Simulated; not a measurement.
Bi2Pd3S2: do the settings matter for the field gradients?

Cell: a Materials Project structure (computed, not necessarily an observed phase), taken as it stands.

Space group I2_13 (No. 199); a = 8.3885 Å.

| site | Wyckoff | site symmetry | x | y | z |
| --- | --- | --- | --- | --- | --- |
| Bi | 8a | .3. | 0.9956 | 0.4956 | 0.0044 |
| Pd | 12b | 2.. | 0.0000 | 0.2500 | 0.2809 |
| S | 8a | .3. | 0.2228 | 0.7228 | 0.7772 |

One atom of each set is listed; the run and its k-mesh use a cell of 14 atoms with edges of 7.26, 7.26, 7.26 Å.

Reference run. Computed with an electronic-structure code: DFT, PBE, plane waves and PAW, scalar-relativistic, 420 eV cutoff, Γ-centred 6×6×6 k-points, Fermi–Dirac smearing 0.05 eV.

(1) The input is changed as follows: `scf.occupations`: {method: fermi_dirac, width: 0.05} → {method: gaussian, width: 1.0}; `scf.max_iter`: not typed → 80. What happens to V_zz (10²¹ V/m²) and η?

Answers

(1) 

```csv
site,V_zz reference,η reference,V_zz changed,η changed
Bi,33.1,0.00,28.8,0.00
Pd,-6.60,0.12,-6.33,0.12
S,-0.35,0.00,-0.46,0.00
```

The largest change of V_zz is on Bi, from 33.1 to 28.8. In per cent, |V_zz| changes by -13 on Bi, -4 on Pd (all sites that start above 2). At these positions the changed run has forces up to 0.3 eV/Å, so its atoms aren't at their own equilibrium. SCF iterations: 8 and 8. The changed input holds a smearing of electronvolts, so its numbers aren't properties of the crystal.

On the reference run: With no gap above 0.1 eV, as in a metal, the gradients can converge slowly in k. Spin–orbit coupling is left out, which by the program's warning shifts gradients at and beside heavy atoms such as Bi by some per cent, and by up to a factor of two. With these PAW files V_zz is typically within 2 to 3 % of all-electron values, but misses above 10 % occur on Pd.

Of two timed runs behind this (inputs of 14 atoms), the shorter took 2.6 min of wall time and the longer 2.9 min, on one thread of Arm Neoverse N1. Launch command: `dft run input.yaml --threads 1 --pin off --max-ram 2560MiB --backend cpu --events-out ev --progress --plain --runs-dir out`. The hosts were shared, and the program was a development build.
